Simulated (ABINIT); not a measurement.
# SiC (Moissanite 3C) (F-43m) in ABINIT: notebook, part 2 of 2

ABINIT 10.8.3 (patched build). The steps go on from the part before.

## Step 5: Single point, RPBE

Contents of run.abi:

```
# Pseudopotentials
pp_dirpath "./"
pseudos "Si.GGA_PBE-JTH.xml, C.GGA_PBE-JTH.xml"

# Structure
acell 3.0815713524 3.0815713524 3.0815713524 Angstrom
rprim
     0.0000000000     0.7071067812     0.7071067812
     0.7071067812     0.0000000000     0.7071067812
     0.7071067812     0.7071067812     0.0000000000
ntypat 2
znucl 14 6
natom 2
typat 1 2
xred
     0.0000000000     0.0000000000     0.0000000000
     0.7500000000     0.7500000000     0.7500000000

# Plane-wave basis
ecut 625.861884 eV
pawecutdg 45.0
pawxcdev 0

# k points
kptopt 1
ngkpt 10 10 10
nshiftk 1
shiftk 0.0 0.0 0.0

# Exchange and correlation
ixc 15

# Bands and occupations
nband 8
occopt 3
tsmear 0.05 eV

# SCF cycle
nstep 100
tolvrs 1.0e-9

# Output
iomode 3
prtwf 0
prtden 0
prteig 0
prtebands 0
enunit 2
```

Potentials or basis: JTH PAW PBE v2.0.

On the command line:

```bash
> abinit run.abi > log 2>&1
```

run.abo:

```text
.Version 10.8.3 of ABINIT
 Symmetries : space group F-4 3 m (#216); Bravais cF (face-center cubic)
================================================================================
 Values of the parameters that define the memory need of the present run
     intxc =       0    ionmov =       0      iscf =      17    lmnmax =       8
     lnmax =       4     mgfft =      27  mpssoang =       2    mqgrid =    3001
     natom =       2  nloc_mem =       2    nspden =       1   nspinor =       1
    nsppol =       1      nsym =      24    n1xccc =       1    ntypat =       2
    occopt =       3   xclevel =       2
       mpw =         748          nfft =       19683          nkpt =          47
 PAW method is used; the additional fine FFT grid is defined by:
   mgfftf=        36    nfftf =     46656
================================================================================
================================================================================

--------------------------------------------------------------------------------
------------- Echo of variables that govern the present computation ------------
--------------------------------------------------------------------------------
 -outvars: echo values of preprocessed input variables --------
            acell      5.8233258935E+00  5.8233258935E+00  5.8233258935E+00 Bohr
              amu      2.80855000E+01  1.20110000E+01
             ecut      2.30000000E+01 Hartree
           enunit           2
              ixc          15
         kptrlatt       10    0    0      0   10    0      0    0   10
          kptrlen      5.82332589E+01
            natom           2
[... 213 lines left out ...]
internal            : -9.71874644948134E+00
'-kT*entropy'       : -5.18090132897455E-10
total_energy_dc     : -9.71874644999943E+00
total_energy_dc_eV  : -2.64460563477691E+02
...

--- !EnergyTermsWithPAWCore
iteration_state     : {dtset: 1, }
comment             : 'Components of total free energy, including PAW core contributions'
Total energy        : -3.28313906947622E+02
Total energy DC     : -3.28313912207489E+02
Total energy (eV)   : -8.93387653187882E+03
Total energy DC (eV): -8.93387667500708E+03
...

 Cartesian components of stress tensor (hartree/bohr^3)
  sigma(1 1)= -1.97633668E-04  sigma(3 2)=  0.00000000E+00
  sigma(2 2)= -1.97633668E-04  sigma(3 1)=  0.00000000E+00
  sigma(3 3)= -1.97633668E-04  sigma(2 1)=  0.00000000E+00

-Cartesian components of stress tensor (GPa)         [Pressure=  5.8146E+00 GPa]
- sigma(1 1)= -5.81458326E+00  sigma(3 2)=  0.00000000E+00
- sigma(2 2)= -5.81458326E+00  sigma(3 1)=  0.00000000E+00
- sigma(3 3)= -5.81458326E+00  sigma(2 1)=  0.00000000E+00

== END DATASET(S) ==============================================================
================================================================================

 -outvars: echo values of variables after computation  --------
            acell      5.8233258935E+00  5.8233258935E+00  5.8233258935E+00 Bohr
           etotal     -9.7187464500E+00
            fcart     -8.1739702166E-30 -8.1739702166E-30  2.4521910650E-29
                       8.1739702166E-30  8.1739702166E-30 -2.4521910650E-29
            rprim      0.0000000000E+00  7.0710678120E-01  7.0710678120E-01
                       7.0710678120E-01  0.0000000000E+00  7.0710678120E-01
                       7.0710678120E-01  7.0710678120E-01  0.0000000000E+00
           strten     -1.9763366794E-04 -1.9763366794E-04 -1.9763366794E-04
                       0.0000000000E+00  0.0000000000E+00  0.0000000000E+00
           xangst      0.0000000000E+00  0.0000000000E+00  0.0000000000E+00
                       3.2685000001E+00  3.2685000001E+00  3.2685000001E+00
             xred      0.0000000000E+00  0.0000000000E+00  0.0000000000E+00
                       7.5000000000E-01  7.5000000000E-01  7.5000000000E-01
 Calculation completed.
```

What came out:

- Free energy: -264.4606 eV
- Pressure: 5.8 GPa
- Band gap on the k mesh: 1.38 eV, indirect (least direct gap 4.58 eV)
- Valence electrons inside the program's atomic spheres: Si 1.68; C 2.56

Caveat: the PAW data sets were made with another functional, which shifts forces and pressure a little.

## Step 6: The runs side by side

| level | gap on the mesh (eV) | pressure (GPa) |
| --- | --- | --- |
| PBE | 1.36 | 2.8 |
| LDA | 1.31 | -4.2 |
| PBEsol | 1.24 | -0.6 |
| RPBE | 1.38 | 5.8 |

Alike in all rows: task single point; potentials or basis JTH PAW PBE v2.0; no spin polarisation; cell as given; k mesh 10 × 10 × 10; cutoff (eV) 626; smearing fermi-dirac 0.05 eV.

On the cell as given the gap runs from 1.24 eV (PBEsol) to 1.38 eV (RPBE). The pressure there spans -4.2 GPa (LDA) to 5.8 GPa (RPBE); a positive pressure means that this level wants a larger cell, a negative one a smaller.

Caveats: the PAW data sets were made with another functional, which shifts forces and pressure a little (some runs).

Absolute energies hang on the potentials; compare differences alone.

## Step 7: Comparison with measurements

Step 2. Against the measured gap of SiC, 2.4 eV (indirect; quoted in “Insight into the structural, elastic and electronic properties of a new orthorhombic 6O-SiC polytype”, 2020, pmc:7200658), the calculated 1.36 eV is off by -1.04 eV. The value is that of PBE on a finite k mesh, which can miss the band edges, without temperature or zero-point motion. Semilocal functionals fall short of measured gaps as a rule.

Step 3. Measured gap of SiC: 2.4 eV (indirect; quoted in “Insight into the structural, elastic and electronic properties of a new orthorhombic 6O-SiC polytype”, 2020, pmc:7200658). This calculation gives 1.31 eV (-1.09 eV). The value is that of LDA on a finite k mesh, which can miss the band edges, without temperature or zero-point motion. Semilocal functionals fall short of measured gaps as a rule.

Step 4. A measured gap of SiC is 2.4 eV (indirect; quoted in “Insight into the structural, elastic and electronic properties of a new orthorhombic 6O-SiC polytype”, 2020, pmc:7200658); the calculated 1.24 eV misses it by -1.16 eV. The value is that of PBEsol on a finite k mesh, which can miss the band edges, without temperature or zero-point motion. Semilocal functionals fall short of measured gaps as a rule.

Step 5. Measured gap of SiC: 2.4 eV (indirect; quoted in “Insight into the structural, elastic and electronic properties of a new orthorhombic 6O-SiC polytype”, 2020, pmc:7200658). This calculation gives 1.38 eV (-1.02 eV). The value is that of RPBE on a finite k mesh, which can miss the band edges, without temperature or zero-point motion. Semilocal functionals fall short of measured gaps as a rule.
